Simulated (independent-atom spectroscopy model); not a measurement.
# Ba₂ZnMoO₆: photoelectron survey

Material: Ba₂ZnMoO₆, density 6.315 g/cm³ (from a DFT-relaxed cell). Peak areas are calculated for a homogeneous solid (computed cross sections, dipole angular factors, TPP-2M paths, tabulated binding energies of the elements, no chemical shifts). The TPP-2M gap parameter is set to 0, which shortens the paths if the solid is an insulator. At this photon energy non-dipole terms are ignored and TPP-2M is extrapolated. Listed are full shells bound by more than 14 eV, with kinetic energy above 150 eV and area above 1 % of the strongest (a doublet is listed only if both partners pass the cuts on binding and kinetic energy, and then whole if its stronger partner passes 1 %); Auger lines and the 2s levels of N, O and F are left out, and shallow levels are bands in real solids.

Input settings:

```yaml
task: "xps"
elements: ["Ba", "Zn", "Mo", "O"]
counts: [2, 1, 1, 6]
density: 6.315   # g/cm^3
photon_energy: 2984.3   # eV
source_analyser_angle: 54.7   # deg
valence_electrons: 58
tpp_gap_parameter: 0.0   # eV
```

Conditions: photon energy 2984.3 eV, 54.7° between source and analyser.

Peaks as binding energy (eV) (assignment, relative intensity): 14.8 (Ba 5p3/2, 3.8), 17.0 (Ba 5p1/2, 2.1), 30.3 (Ba 5s, 2.3), 35.5 (Mo 4p3/2, 3.5), 37.6 (Mo 4p1/2, 1.9), 63.2 (Mo 4s, 2.3), 88.6 (Zn 3p3/2, 5.7), 89.9 (Ba 4d5/2, 19.6), 91.4 (Zn 3p1/2, 3.0), 92.6 (Ba 4d3/2, 13.9), 139.8 (Zn 3s, 4.9), 178.6 (Ba 4p3/2, 25.4), 192.0 (Ba 4p1/2, 13.4), 227.9 (Mo 3d5/2, 10.3), 231.1 (Mo 3d3/2, 7.2), 253.5 (Ba 4s, 11.9), 394.0 (Mo 3p3/2, 22.3), 411.6 (Mo 3p1/2, 11.9), 506.3 (Mo 3s, 11.4), 532.0 (O 1s, 39.9), 780.5 (Ba 3d5/2, 100.0), 795.7 (Ba 3d3/2, 70.3), 1021.8 (Zn 2p3/2, 37.4), 1044.9 (Zn 2p1/2, 19.6), 1063.0 (Ba 3p3/2, 91.6), 1137.0 (Ba 3p1/2, 45.9), 1196.2 (Zn 2s, 22.0), 1293.0 (Ba 3s, 32.9), 2520.0 (Mo 2p3/2, 50.4), 2625.0 (Mo 2p1/2, 22.7).

Q: How do the shares of the listed intensity compare with the atomic fractions?

A: Ba: 61.0 % of the intensity, 20.0 % of the atoms; Mo: 20.3 % of the intensity, 10.0 % of the atoms; Zn: 13.1 % of the intensity, 10.0 % of the atoms; O: 5.6 % of the intensity, 60.0 % of the atoms. Subshell cross sections and mean free paths differ from peak to peak.
